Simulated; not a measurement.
Write the native input for the program that does the following.

| Property | Result |
| --- | --- |
| Task | relaxation of cell and atoms |
| Functional | PBEsol |
| Potentials or basis | built-in PAW |
| Cutoff | 420 eV (not typed: the program's choice for these potentials) |
| k mesh | 11 × 11 × 11 |
| Occupations | fermi-dirac, width 0.05 eV |
| Spin | no spin polarisation |
| Target pressure | 30 GPa |
| Target pressure (GPa) | 30 |

Ag:

```
CELL_PARAMETERS angstrom
-1.65565 1.65565 1.65565
1.65565 -1.65565 1.65565
1.65565 1.65565 -1.65565
ATOMIC_POSITIONS crystal
Ag 0.00000 0.00000 0.00000
```

This isn't the form of Ag at room conditions, which is fcc.

These files were run (other wordings do the same):

input.yaml

```yaml
crystal:
  lattice:
    - [-1.655654, 1.655654, 1.655654]
    - [1.655654, -1.655654, 1.655654]
    - [1.655654, 1.655654, -1.655654]
  atoms:
    - { symbol: Ag, position: [0.0, 0.0, 0.0] }
hamiltonian:
  xc: pbesol
  pseudopotentials: { kind: paw }
kpoints:
  mp_grid: { grid: [11, 11, 11] }
scf:
  occupations: { method: fermi_dirac, width: 0.05 }
output:
  forces: true
  stress: true
  eigenvalues: true
relax:
  f_tol: 0.01
  max_steps: 40
  cell: { stress_tol: 0.05, p_target: 30.0 }
```

Potentials or basis: built-in PAW.

Command:

```console
$ dft run input.yaml --threads 2 --pin off --max-ram 5632MiB --backend cpu --events-out ev --progress --plain --runs-dir out
```

It gave:

The relaxed volume is 14.25 Å³/atom. The relaxed cell is a = 2.645 Å, b = 2.645 Å, c = 2.645 Å, α = 109.47°, β = 109.47°, γ = 109.47°. The space group after relaxing (to 0.05 Å) is Im-3m (No. 229) and the energy change on relaxing (the enthalpy is what falls) is +165.0 meV/atom. The ionic steps are 6, the pressure after relaxing is 30.0 GPa and the band gap on the k mesh is none (metal or under the smearing width).

Caveat: the volume moved by over 15 %; the plane-wave basis is chosen anew once the cell has moved, so the energies of steps on either side of that aren't comparable; the PAW data sets come from PBE, with cores solved anew for the run's functional, which leaves a small shift of forces and pressure.

Wall time 4.2 s on 2 threads of AMD EPYC 7R43 64-Core Processor (Zen 3) (shared host), peak memory 0.33 GiB.
